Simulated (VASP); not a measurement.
Runs of VASP 6.6.1 on PbAu2. It takes space group Fd-3m (No. 227, cubic). The conventional cell has a = 7.927 Å, b = 7.927 Å, c = 7.927 Å, α = 90.00°, β = 90.00°, γ = 90.00°. Pb (site symmetry -43m) has 12 Au at 3.29 Å and 4 Pb at 3.43 Å as nearest neighbours. Au (site symmetry -3m) has 6 Au at 2.80 Å as nearest neighbours. 

| task | level | cell | cutoff (eV) | gap on the mesh (eV) | pressure (GPa) | relaxed volume (Å³/atom) |
| --- | --- | --- | --- | --- | --- | --- |
| relaxation of cell and atoms | revPBE+D3(BJ) | relaxed | 600 | none | 0.0 | 20.91 |
| relaxation of cell and atoms | RPBE+D3 | relaxed | 600 | none | 0.0 | 22.91 |
| band structure | AM05 | as given | 520 | - | (a) | - |
| relaxation of cell and atoms | revPBE+D4 | relaxed | 600 | none | 0.0 | 21.34 |
| relaxation of cell and atoms | PBEsol+rVV10 | relaxed | 600 | none | 0.0 | (b) |
| relaxation of cell and atoms | revPBE+D3 | relaxed | 600 | none | 0.0 | 22.13 |
| relaxation of cell and atoms | RPBE+D3(BJ) | relaxed | 600 | none | 0.0 | 17.63 |
| relaxation of cell and atoms | RPBE+D4 | relaxed | 600 | none | 0.0 | 21.38 |
| relaxation of cell and atoms | PW91 | relaxed | 600 | none | 0.0 | 22.34 |
| relaxation of cell and atoms | PBEsol+D4 | relaxed | 600 | none | 0.0 | (c) |
| relaxation of cell and atoms | AM05 | relaxed | 600 | none | 0.0 | 20.91 |

Alike in all rows: potentials or basis VASP PAW PBE potentials, release 64 (Pb_d, Au); no spin polarisation; k mesh 6 × 6 × 6; smearing fermi-dirac 0.05 eV.

Fill in the values left out.

(a) 0.7; (b) 20.80; (c) 20.49.

Caveats: the PAW data sets were made with another functional, which shifts forces and pressure a little; pairwise dispersion overbinds metals, which lowers pressure and volume (some runs); the volume moved by +10 % from the deposited cell, more than functionals usually miss (some runs); spin-orbit coupling is left out, which moves the levels of the heavy elements (some runs); the volume moved by over 15 % at a fixed basis, so the end points are rough (some runs); the volume moved by -15 % from the deposited cell, more than functionals usually miss (some runs).

A k mesh can miss the band edges, and the runs leave out spin-orbit coupling on Au, Pb.

A gap of «none» marks a metal or a gap under the smearing width.

Runs at the PBE level aren't shown here.

Run times: 11 timed runs behind this (inputs of 6 atoms) needed 3.1 to 14 min of wall time each (median 4.1 min), on one MPI rank of Intel Xeon 6975P-C (Granite Rapids) or Intel Xeon Platinum 8175M (Skylake/Cascade Lake). Of these: revPBE+D4 cell relaxation, 3.1 min; PBEsol+D4 cell relaxation, 3.1 min; revPBE+D3(BJ) cell relaxation, 3.3 min; RPBE+D4 cell relaxation, 4.1 min; RPBE+D3(BJ) cell relaxation, 6.6 min; PW91 cell relaxation, 14 min. Launch command: `mpirun -np 1 vasp_std > vasp.out`. This isn't a like-for-like benchmark. The hosts were shared, so the times are rough.
